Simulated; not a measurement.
Crystal: CoPd.

```xyz
2
Lattice="1.3459 0.7771 4.2939 -1.3459 0.7771 4.2939 0.0000 -1.5541 4.2939" Properties=species:S:1:pos:R:3 pbc="T T T"
Pd    0.0000    0.0000    6.4409
Co    0.0000    0.0000    0.0000
```

The cell comes from a database or a generator and needn't be the stable form of this composition.

Base run:

| Item | Value |
| --- | --- |
| Program | unnamed code |
| Functional | PBE |
| Potentials or basis | built-in PAW |
| Cutoff | 420 eV (not typed: the program's choice for these potentials) |
| k mesh | 10 × 10 × 10 |
| Occupations | fermi-dirac, width 0.05 eV |
| Spin | collinear spin, ferromagnetic start |
| Starting moments | [0.0, 2.5] μB |
| Fixed moment | 2.5 μB |

Its results: pressure 0.2 GPa; site moments Pd +0.46; Co +2.10 μB.

The run is repeated on the same cell with these changes: fixed moment from 2.5 μB to 4 μB; moments at the start from [0.0, 2.5] to [0.0, 4.0]. What comes out?

Pressure 12.0 GPa; site moments Pd +1.03; Co +2.71 μB.

Caveats: the total moment is fixed, so each spin has its own Fermi level; the thresholds are loose for stress.

Cost: of two timed runs behind this (PBE single point; inputs of 2 atoms), the shorter took 6.9 s of wall time and the longer 7.2 s, on 2 threads of Intel Xeon Platinum 8259CL (Skylake/Cascade Lake). The hosts were shared with other jobs. The program was a development build.
